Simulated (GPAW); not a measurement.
AlAs:

```
As Al
1.0
     0.00000    2.83040    2.83040
     2.83040    0.00000    2.83040
     2.83040    2.83040    0.00000
As Al
1 1
Direct
  0.75000 0.75000 0.75000
  0.00000 0.00000 0.00000
```

Base run:

| Property | Result |
| --- | --- |
| Program | GPAW 26.7.0 |
| Functional | PBEsol |
| Potentials or basis | PAW data sets generated in the run's folder for this functional |
| Cutoff | 600 eV |
| Basis | pw |
| k mesh | 8 × 8 × 8 |
| Occupations | fermi-dirac, width 0.05 eV |
| Spin | no spin polarisation |

Its results: band gap on the k mesh 1.32 eV, indirect (least direct gap 1.98 eV); pressure 0.9 GPa.

Task: The run is repeated on the same cell with these changes: spin from no spin polarisation to spin-orbit coupling, no magnetisation. What comes out?

Result: Band gap on the k mesh 1.22 eV, indirect (least direct gap 1.87 eV); pressure 0.9 GPa.

Spin-orbit coupling splits the band edges, which narrows the gap.

Caveats: spin-orbit coupling was added after a scalar SCF, so levels and gaps hold it while energy, forces, pressure and moments don't (some runs); this program's spin-orbit splittings come out too wide for heavy elements (some runs).

Timing: of two timed runs behind this (PBEsol band structure; inputs of 2 atoms), the shorter took 45 s of wall time and the longer 51 s, on one thread of Intel Xeon at 2.5 GHz (Skylake/Cascade Lake). The hosts were shared with other jobs.
